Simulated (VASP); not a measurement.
A run of VASP 6.6.1 is set up as follows.

Contents of INCAR:

```
PREC     = Accurate       # precision mode
ENCUT    = 520            # plane-wave cutoff, eV
EDIFF    = 1E-7           # SCF threshold, eV
ISMEAR   = 0              # smearing method
SIGMA    = 0.1            # smearing width, eV
LREAL    = False          # projectors in reciprocal space
LASPH    = True           # aspherical terms in the spheres
NELM     = 100            # most SCF steps
ALGO     = Fast           # electronic algorithm
ISIF     = 2              # what is computed and relaxed
LWAVE    = False          # write WAVECAR
LCHARG   = False          # write CHGCAR
GGA      = PS             # functional
NBANDS   = 21             # bands
```

File KPOINTS:

```
regular mesh
0
Gamma
  14 14 10
```

Contents of POSCAR:

```
TiH
1.0
    2.0718452978      2.0718452978      0.0000000000
   -2.0718452978      2.0718452978      0.0000000000
    0.0000000000      0.0000000000      4.1436905956
Ti H
2 2
Direct
    0.0000000000      0.0000000000      0.0000000000
    0.5000000000      0.5000000000      0.5000000000
    0.5000000000      0.5000000000      0.0000000000
    0.0000000000      0.0000000000      0.5000000000
```

Potentials or basis: VASP PAW PBE potentials, release 64 (Ti_sv, H).

Launch:

```console
$ cat potpaw_PBE.64/Ti_sv/POTCAR potpaw_PBE.64/H/POTCAR > POTCAR
$ mpirun -np 1 vasp_std > vasp.out
```

Q: Estimate the pressure.

A: -0.2 GPa.

Q: What does it give for the band gap on the k mesh?

A: None (metal or under the smearing width).

Caveat: the PAW data sets were made with another functional, which shifts forces and pressure a little; the run breaks the cell's symmetry a little.

Time and hardware: the PBEsol single point behind this (4 atoms in its input) needed 3.6 min of wall time on one MPI rank of Intel Xeon 6975P-C (Granite Rapids). The host was shared, so the time is rough.
